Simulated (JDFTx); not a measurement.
Crystal: ZrBrN.

```xyz
6
Lattice="3.6197 0.0000 0.0000 0.0000 4.1193 0.0000 0.0000 0.0000 9.0224" Properties=species:S:1:pos:R:3 pbc="T T T"
Zr    1.8099    0.0000    8.1381
Zr    0.0000    2.0596    0.8842
Br    1.8099    2.0596    2.9761
Br    0.0000    0.0000    6.0463
N     1.8099    2.0596    8.7471
N     0.0000    0.0000    0.2753
```

The cell is a database's computed one.

```yaml
Program: JDFTx 1.7.0 (patched build)
Task: relaxation of cell and atoms
Functional: PBEsol
Potentials_or_basis: PseudoDojo-SR-PBEsol-0.4.1-standard with smoothed tails
Cutoff: 1143 eV
Density_cutoff: 9143 eV
k_mesh: 3 × 3 × 1
Occupations: fermi-dirac, width 0.05 eV
Spin: no spin polarisation
```

At the start: pressure -1.8 GPa; volume 22.42 Å³/atom.

Task: How do energy, volume and symmetry change on relaxing?

Result: Over 9 steps the energy falls by 4.1 meV/atom and the volume is 22.16 Å³/atom (-1.2 %); space group Pmmn (No. 59, to 0.05 Å).

The path:
| step | energy change (eV) | largest force (eV/Å) | pressure (GPa) | volume (Å³) |
| --- | --- | --- | --- | --- |
| 1 | 0.0000 | 0.3284 | -1.78 | 134.53 |
| 2 | -0.0053 | 0.2378 | -1.51 | 134.29 |
| 3 | -0.0194 | 0.1221 | -0.36 | 133.25 |
| 4 | -0.0231 | 0.0582 | 0.08 | 132.80 |
| 5 | -0.0242 | 0.0324 | -0.17 | 133.04 |
| 6 | -0.0247 | 0.0306 | -0.05 | 132.97 |
| 7 | -0.0249 | 0.0043 | -0.01 | 132.97 |
| 8 | -0.0249 | 0.0016 | 0.00 | 132.96 |
| 9 | -0.0249 | 0.0012 | 0.00 | 132.97 |

Final structure:
```cif
data_structure
_symmetry_space_group_name_H-M 'P 1'
_symmetry_Int_Tables_number 1
_cell_length_a 3.5906
_cell_length_b 4.1259
_cell_length_c 8.9756
_cell_angle_alpha 90.000
_cell_angle_beta 90.000
_cell_angle_gamma 90.000
_cell_volume 132.97
loop_
_atom_site_label
_atom_site_type_symbol
_atom_site_fract_x
_atom_site_fract_y
_atom_site_fract_z
_atom_site_occupancy
Zr1 Zr 0.50000 0.00000 0.90413 1
Zr2 Zr 0.00000 0.50000 0.09587 1
Br1 Br 0.50000 0.50000 0.32714 1
Br2 Br 0.00000 0.00000 0.67286 1
N1 N 0.50000 0.50000 0.96544 1
N2 N 0.00000 0.00000 0.03456 1
```

Caveat: the k mesh is coarse (spacing up to 0.70 Å⁻¹), so the values aren't converged; this functional lacks dispersion, which binds the layers, so the pressure and a relaxed spacing across them are unreliable.

Timing: a run of the PBEsol cell relaxation behind this (6 atoms in its input) took 7 min of wall time on one thread of Arm Neoverse V2. Command: `jdftx -c 1 -i ZrBrN.in -o ZrBrN.out`. The host was shared with other jobs, which can slow a run.
